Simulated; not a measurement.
# Cd2SeS (P3m1): further runs

The runs below take Cd2SeS through single point, equation of state, with PBEsol.

All numbers are computed with an electronic-structure code; they aren't measurements. Logs are shortened: lines on timing, memory, paths and dates and some standing lists are left out, and cuts for length are marked.

## 1. Starting point

It takes space group P3m1 (No. 156, trigonal). The conventional cell has a = 4.298 Å, b = 4.298 Å, c = 7.008 Å, α = 90.00°, β = 90.00°, γ = 120.00°. Cd (site symmetry 3m) has 3 S at 2.60 Å and 1 Se at 2.69 Å as nearest neighbours. Around Cd (site symmetry 3m) lie 1 S at 2.58 Å and 3 Se at 2.66 Å. Around Se (site symmetry 3m) lie 4 Cd at 2.66 to 2.69 Å. Around S (site symmetry 3m) lie 4 Cd at 2.58 to 2.60 Å.

The cell comes from a database or a generator and needn't be the stable form of this composition.

## 2. Single point, PBEsol, 26.34 Å³/atom (volume scaled by 0.94)

Contents of input.yaml:

```yaml
crystal:
  lattice:
    - [4.2099205985, 0.0, 0.0]
    - [-2.1049602993, 3.6458981863, 0.0]
    - [0.0, 0.0, 6.8648150425]
  atoms:
    - { symbol: Cd, position: [0.3333333333, 0.6666666667, 0.009644] }
    - { symbol: Cd, position: [0.0, 0.0, 0.490227] }
    - { symbol: Se, position: [0.3333333333, 0.6666666667, 0.625746] }
    - { symbol: S, position: [0.0, 0.0, 0.122382] }
kpoints:
  mp_grid: { grid: [7, 7, 4] }
scf:
  occupations: { method: fermi_dirac, width: 0.05 }
hamiltonian:
  xc: pbesol
  pseudopotentials: { kind: all_electron, lapw: { basis_error: 0.002 } }
output:
  forces: true
  stress: true
  eigenvalues: true
```

Potentials or basis: all-electron LAPW, scalar-relativistic.

The run is started by

```
dft run input.yaml --threads 2 --pin off --max-ram 6144MiB --backend cpu --events-out ev --progress --plain --runs-dir out
```

Standard output:

```text
Warning: RAYON_NUM_THREADS=2 ignored (pool sized by the plan → 2); use --threads N
LAPW: plane waves up to 8.250 Å⁻¹, error target 2.0e-3 eV per atom; small_component_spin mean_spin; S in spheres of 1.170 Å, 14 of its electrons in bands, Dirac shells []; Se in spheres of 1.248 Å, 24 of its electrons in bands, Dirac shells []; Cd in spheres of 1.355 Å, 20 of its electrons in bands, Dirac shells [] (how accurate: hamiltonian.pseudopotentials.lapw.basis_error, Limitations)
Engine: dft, aarch64-unknown-linux-gnu
Pseudopotentials: kind: all_electron
Pseudopotential: Cd, LAPW, valence charge 20, lapw/all_electron/scalar/gaussian/Cd, Koelling and Harmon's equation, gaussian nucleus
Pseudopotential: Se, LAPW, valence charge 24, lapw/all_electron/scalar/gaussian/Se, Koelling and Harmon's equation, gaussian nucleus
Pseudopotential: S, LAPW, valence charge 14, lapw/all_electron/scalar/gaussian/S, Koelling and Harmon's equation, gaussian nucleus
Functional definition: PBEsol
  exchange = pbesol_x
  correlation = pbesol_c
Crystal: 4 atoms, lattice volume = 105.368 Å³
Basis set: ecut = 259.3098925783259 eV, 1003 PW (Γ), exchange–correlation at level 2
Bands: 47, of which v1, the nominal top of the filled ones, is band 39 counted from 1 (38 counted from 0)
Symmetry: 6 space group operations
Space group: P3m1 (ITA 156), of the structure as read, at distance tolerance 4.7e-5 Å
k-points: 28 of 196 (time reversal used)
Non-local potential: Cd, projectors of the file, none
Non-local potential: Se, projectors of the file, none
Non-local potential: S, projectors of the file, none
Initial density: superposition of atomic densities (chi_scale 0.1, normalization cell, long waves kept (reshape's long-wave potential 0.12 eV rms))
Initial wavefunctions: plane waves of lowest kinetic energy (no species holds an atomic orbital)
Functional: x = pbesol(κ = 0.804, μ = 0.12345679012345678), c = pbesol(β = 0.046)
iter 1 solved again at ethr=2.85e-3 eV; its pass at ethr=1.00e-1 eV (dr2=2.22e0 eV) is discarded
SCF iter   1: F=—  HF=-381259.711967 eV  |F-HF|=—  |Δ(HF+E_count)|=         —  Δρ=3.22e-2  dr2=2.23e0  ethr=2.85e-3  ⟨swp⟩=2.0  Hψ=8442  notcnv=0
preconditioner: auto → Resta (q_TF=auto, 2.595 Å⁻¹)  ε∞=4.4  [insulator: Δε(μ)=1.175 eV  Ē_g=11.762 eV  σ=0.050 eV  W_gap=1.00  n_scr=34 (ndim 8)  ℏωp=21.7 eV  f_vac=0.185  D(μ)=0.00/eV (n_scr^D=0)  ε∞_Penn≈4.4]
SCF iter   2: F=—  HF=-381258.932118 eV  |F-HF|=—  |Δ(HF+E_count)|=   7.80e-1  Δρ=1.38e-2  dr2=3.81e-1  ethr=2.85e-3  ⟨swp⟩=2.4  Hψ=4018  notcnv=0
SCF iter   3: F=—  HF=-381258.855906 eV  |F-HF|=—  |Δ(HF+E_count)|=   7.62e-2  Δρ=7.44e-3  dr2=1.13e-1  ethr=4.88e-4  ⟨swp⟩=2.0  Hψ=4003  notcnv=0
iter 4 solved again at ethr=7.59e-6 eV; its pass at ethr=1.45e-4 eV (dr2=5.92e-3 eV) is discarded
SCF iter   4: F=—  HF=-381258.835911 eV  |F-HF|=—  |Δ(HF+E_count)|=   2.00e-2  Δρ=1.95e-3  dr2=5.90e-3  ethr=7.59e-6  ⟨swp⟩=2.0  Hψ=6693  notcnv=0
SCF iter   5: F=—  HF=-381258.834648 eV  |F-HF|=—  |Δ(HF+E_count)|=   1.26e-3  Δρ=6.07e-4  dr2=4.50e-4  ethr=7.56e-6  ⟨swp⟩=2.0  Hψ=3781  notcnv=0
SCF iter   6: F=—  HF=-381258.835053 eV  |F-HF|=—  |Δ(HF+E_count)|=   4.05e-4  Δρ=2.60e-4  dr2=9.88e-5  ethr=5.77e-7  ⟨swp⟩=3.0  Hψ=3854  notcnv=0
SCF iter   7: F=—  HF=-381258.835238 eV  |F-HF|=—  |Δ(HF+E_count)|=   1.86e-4  Δρ=8.35e-5  dr2=1.42e-5  ethr=1.27e-7  ⟨swp⟩=3.0  Hψ=3957  notcnv=0
SCF iter   8: F=—  HF=-381258.835270 eV  |F-HF|=—  |Δ(HF+E_count)|=   3.15e-5  Δρ=3.40e-5  dr2=3.02e-6  ethr=1.82e-8  ⟨swp⟩=3.0  Hψ=4017  notcnv=0
SCF iter   9: F=—  HF=-381258.835270 eV  |F-HF|=—  |Δ(HF+E_count)|=   5.93e-7  Δρ=1.75e-5  dr2=5.70e-7  ethr=3.87e-9  ⟨swp⟩=3.0  Hψ=4100  notcnv=0
SCF iter  10: F=—  HF=-381258.835271 eV  |F-HF|=—  |Δ(HF+E_count)|=   5.83e-7  Δρ=7.33e-6  dr2=1.13e-7  ethr=7.31e-10  ⟨swp⟩=3.0  Hψ=3937  notcnv=0
SCF iter  11: F=-381258.835271 eV  HF=-381258.835271 eV  |F-HF|=3.96e-9  |Δ(HF+E_count)|=   3.51e-8  Δρ=3.57e-6  dr2=2.57e-8  ethr=1.44e-10  ⟨swp⟩=3.0  Hψ=3892  notcnv=0
SCF 1 converged in 11 iterations: F = -381258.835271 eV  dr2 = 2.57e-8
SCF converged after 11 iterations
Free energy (F): -381258.835271 eV
Harris-Foulkes:  -381258.835271 eV  (|F-HF|=3.96e-9)
Internal energy: -381258.835256 eV  (E = F + TS)
E sigma→0 (E₀):  -381258.835264 eV
Entropy (-TS):   -0.000014 eV (-0.004 meV/atom)
Fermi energy:    8.390357 eV
--- Per-component energies (eV) ---
  E_band       = -3820.589071
  E_kinetic    = 397312.638749
  E_xc         = -11307.367080
  E_electrostatic = -767264.106926  (all electrons and nuclei)
  E_smearing   = -0.000014  (= −TS)
  E_closure    = 0.000000  (closes the sum)
  E_atoms      = -381245.871607  (free atoms, spherical and without spin; not in F)
  Σ components = -381258.835271   (vs F -381258.835271, Δ=0.00e0)
  Basis errors (estimates in eV, not in F): energy 6.6e-4 per atom: plane waves 6.2e-4 (3.7e-4 summed), levels above the bands 1.8e-71, relativity 2.9e-8, radial functions 4.6e-5, core shells 1.0e-6; eigenvalues (radial functions only) 2.9e-6; not estimated: angular momenta, meshes, grids; target (lapw.basis_error) 2.0e-3; muffin-tin radii S 1.170 Å, Se 1.248 Å, Cd 1.355 Å
--- Forces (eV/Å), atoms counted from 1 ---
  atom   1  Cd    -0.00000000    -0.00000000     0.04569908
  atom   2  Cd     0.00000000     0.00000000    -0.05960270
  atom   3  Se    -0.00000000    -0.00000000     0.04833258
  atom   4  S      0.00000000     0.00000000    -0.03441844
  max |Σ_I F_I| component: 1.05e-5 eV/Å
--- Stress (GPa, compression-positive) ---
        0.108903       0.000000       0.000000
        0.000000       0.108903      -0.000000
        0.000000      -0.000000       0.127288
  P = ⅓ Tr σ = 0.1150 GPa (1.150 kbar)
--- Band table (eV; the first three rows and the last of 28) ---
  k-point 0: bands = ["-198.5157", "-196.3948", "-141.4535", "-141.4535", "-141.4465", "-138.1869", "-138.1769", "-138.1769", "-93.4865", "-93.4062", "-54.5968", "-54.5846", "-54.5846", "-54.5120", "-54.5120", "-54.5003", "-38.6218", "-38.6177", "-38.6177", "-38.6101", "-38.6101", "-4.6123", "-4.1745", "0.0840", "0.0840", "0.0971", "0.2077", "0.2077", "0.4724", "0.4724", "0.5780", "0.5780", "0.8683", "3.4474", "7.0544", "7.0544", "7.8441", "8.0167", "8.0167", "8.7096", "10.3415", "13.9914", "13.9914", "14.2938", "15.1408", "15.1408", "15.4912"]
  k-point 1: bands = ["-198.5157", "-196.3948", "-141.4535", "-141.4535", "-141.4465", "-138.1869", "-138.1769", "-138.1769", "-93.4865", "-93.4062", "-54.5968", "-54.5846", "-54.5846", "-54.5120", "-54.5120", "-54.5003", "-38.6218", "-38.6177", "-38.6177", "-38.6101", "-38.6101", "-4.5534", "-4.2315", "0.0880", "0.0880", "0.1391", "0.1975", "0.1975", "0.4835", "0.4835", "0.5723", "0.5723", "0.6326", "4.0272", "6.7289", "7.1324", "7.1324", "7.9227", "7.9227", "9.6885", "10.4390", "13.7957", "14.0670", "14.0670", "14.8567", "14.8567", "14.8603"]
  k-point 2: bands = ["-198.5157", "-196.3948", "-141.4535", "-141.4535", "-141.4465", "-138.1869", "-138.1769", "-138.1769", "-93.4865", "-93.4062", "-54.5968", "-54.5846", "-54.5846", "-54.5120", "-54.5120", "-54.5003", "-38.6218", "-38.6177", "-38.6177", "-38.6101", "-38.6101", "-4.4518", "-4.3311", "0.0929", "0.0929", "0.1864", "0.1864", "0.2755", "0.3385", "0.4965", "0.4965", "0.5646", "0.5646", "5.2025", "5.3718", "7.2345", "7.2345", "7.8046", "7.8046", "10.2894", "10.5815", "13.5641", "14.0649", "14.2816", "14.2816", "14.4614", "14.4614"]
  k-point 27: bands = ["-198.5157", "-196.3948", "-141.4535", "-141.4535", "-141.4465", "-138.1869", "-138.1769", "-138.1769", "-93.4865", "-93.4062", "-54.5967", "-54.5848", "-54.5848", "-54.5122", "-54.5121", "-54.5003", "-38.6218", "-38.6178", "-38.6177", "-38.6101", "-38.6101", "-4.1385", "-4.0494", "0.2409", "0.2505", "0.2790", "0.3177", "0.4558", "0.4626", "0.5140", "0.5455", "0.9683", "0.9823", "3.7455", "3.8837", "5.4075", "5.7299", "6.6191", "6.8677", "11.8155", "11.8767", "13.4387", "13.7307", "14.0964", "14.5808", "16.0825", "16.3224"]
```

It took 32 s on 2 threads of Arm Neoverse V2, shared host; peak memory 0.48 GiB.

Results:

```yaml
Free_energy: -381258.8353 eV
Pressure: 0.1 GPa
Largest_force: 0.060 eV/Å
Band_gap_on_the_k_mesh: 0.69 eV, direct
```

## 3. Single point, PBEsol, 26.90 Å³/atom (volume scaled by 0.96)

input.yaml, as its differences from that of step 2:

```diff
@@ -2,5 +2,5 @@
   lattice:
-    - [4.2099205985, 0.0, 0.0]
-    - [-2.1049602993, 3.6458981863, 0.0]
-    - [0.0, 0.0, 6.8648150425]
+    - [4.2395689035, 0.0, 0.0]
+    - [-2.1197844518, 3.6715743716, 0.0]
+    - [0.0, 0.0, 6.9131604033]
   atoms:
```

Potentials or basis: all-electron LAPW, scalar-relativistic.

The run is started by

```
dft run input.yaml --threads 2 --pin off --max-ram 6144MiB --backend cpu --events-out ev --progress --plain --runs-dir out
```

Wall time 32 s (2 threads of Arm Neoverse V2, shared host); peak memory 0.47 GiB.

Results (log left out):

| Item | Value |
| --- | --- |
| Free energy | -381258.8287 eV |
| Pressure | -1.0 GPa |
| Largest force | 0.049 eV/Å |
| Band gap on the k mesh | 0.65 eV, direct |

## 4. Single point, PBEsol, 27.46 Å³/atom (volume scaled by 0.98)

input.yaml, as its differences from that of step 3:

```diff
@@ -2,5 +2,5 @@
   lattice:
-    - [4.2395689035, 0.0, 0.0]
-    - [-2.1197844518, 3.6715743716, 0.0]
-    - [0.0, 0.0, 6.9131604033]
+    - [4.2688082337, 0.0, 0.0]
+    - [-2.1344041169, 3.6968963743, 0.0]
+    - [0.0, 0.0, 6.9608388782]
   atoms:
```

The run is started by

```
dft run input.yaml --threads 2 --pin off --max-ram 6144MiB --backend cpu --events-out ev --progress --plain --runs-dir out
```

Wall time 32 s (2 threads of Arm Neoverse V2, shared host); peak memory 0.47 GiB.

It converged, with:

| Quantity | Value |
| --- | --- |
| Free energy | -381258.8070 eV |
| Pressure | -2.0 GPa |
| Largest force | 0.040 eV/Å |
| Band gap on the k mesh | 0.60 eV, direct |

## 5. Single point, PBEsol, 28.02 Å³/atom

input.yaml, as its differences from that of step 4:

```diff
@@ -2,5 +2,5 @@
   lattice:
-    - [4.2688082337, 0.0, 0.0]
-    - [-2.1344041169, 3.6968963743, 0.0]
-    - [0.0, 0.0, 6.9608388782]
+    - [4.2976524075, 0.0, 0.0]
+    - [-2.1488262038, 3.7218761616, 0.0]
+    - [0.0, 0.0, 7.0078730001]
   atoms:
```

The run is started by

```
dft run input.yaml --threads 2 --pin off --max-ram 6144MiB --backend cpu --events-out ev --progress --plain --runs-dir out
```

It took 31 s on 2 threads of Arm Neoverse V2, shared host; peak memory 0.47 GiB.

The run converged. Its results:

```yaml
Free_energy: -381258.7722 eV
Pressure: -2.9 GPa
Largest_force: 0.031 eV/Å
Band_gap_on_the_k_mesh: 0.56 eV, direct
```

## 6. Single point, PBEsol, 28.58 Å³/atom (volume scaled by 1.02)

input.yaml, as its differences from that of step 5:

```diff
@@ -2,5 +2,5 @@
   lattice:
-    - [4.2976524075, 0.0, 0.0]
-    - [-2.1488262038, 3.7218761616, 0.0]
-    - [0.0, 0.0, 7.0078730001]
+    - [4.3261145112, 0.0, 0.0]
+    - [-2.1630572556, 3.7465250664, 0.0]
+    - [0.0, 0.0, 7.0542841076]
   atoms:
```

Potentials or basis: all-electron LAPW, scalar-relativistic.

The run is started by

```
dft run input.yaml --threads 2 --pin off --max-ram 6144MiB --backend cpu --events-out ev --progress --plain --runs-dir out
```

Run time: 31 s. Hardware: 2 threads of Arm Neoverse V2, shared host; peak memory 0.47 GiB.

Results (log left out):

- Free energy: -381258.7254 eV
- Pressure: -3.7 GPa
- Largest force: 0.023 eV/Å
- Band gap on the k mesh: 0.52 eV, direct

## 7. Single point, PBEsol, 29.14 Å³/atom (volume scaled by 1.04)

input.yaml, as its differences from that of step 6:

```diff
@@ -2,5 +2,5 @@
   lattice:
-    - [4.3261145112, 0.0, 0.0]
-    - [-2.1630572556, 3.7465250664, 0.0]
-    - [0.0, 0.0, 7.0542841076]
+    - [4.354206951, 0.0, 0.0]
+    - [-2.1771034756, 3.770853833, 0.0]
+    - [0.0, 0.0, 7.1000924308]
   atoms:
```

The run is started by

```
dft run input.yaml --threads 2 --pin off --max-ram 6144MiB --backend cpu --events-out ev --progress --plain --runs-dir out
```

Run time: 29 s. Hardware: 2 threads of Arm Neoverse V2, shared host; peak memory 0.47 GiB.

The run converged. Its results:

- Free energy: -381258.6682 eV
- Pressure: -4.4 GPa
- Largest force: 0.030 eV/Å
- Band gap on the k mesh: 0.48 eV, direct

## 8. Single point, PBEsol, 29.70 Å³/atom (volume scaled by 1.06)

input.yaml, as its differences from that of step 7:

```diff
@@ -2,5 +2,5 @@
   lattice:
-    - [4.354206951, 0.0, 0.0]
-    - [-2.1771034756, 3.770853833, 0.0]
-    - [0.0, 0.0, 7.1000924308]
+    - [4.381941501, 0.0, 0.0]
+    - [-2.1909707506, 3.7948726578, 0.0]
+    - [0.0, 0.0, 7.1453171688]
   atoms:
```

The run is started by

```
dft run input.yaml --threads 2 --pin off --max-ram 6144MiB --backend cpu --events-out ev --progress --plain --runs-dir out
```

It took 31 s on 2 threads of Arm Neoverse V2, shared host; peak memory 0.47 GiB.

The run converged. Its results:

* Free energy: -381258.6017 eV
* Pressure: -5.1 GPa
* Largest force: 0.042 eV/Å
* Band gap on the k mesh: 0.44 eV, direct

## 9. Equation of state, PBEsol

Potentials or basis: all-electron LAPW, scalar-relativistic.

This step only gathers the single runs of the series.

What came out:

```
Equilibrium volume                        : 26.39 Å³/atom (rough: see the caveat)
Bulk modulus at fixed shape and positions : 56 GPa (rough)
```

Energy against volume, from the lowest point:
```
volume (Å³/atom)  energy (meV/atom)
          26.342               0.00
          26.902               1.65
          27.463               7.06
          28.023              15.77
          28.584              27.47
          29.144              41.77
          29.705              58.39
```

Caveat: the minimum lies near or beyond the end of the volumes run; the cell was scaled at fixed shape and fractional positions, which overstates the stiffness of a crystal with free parameters, most of all of layers and chains.
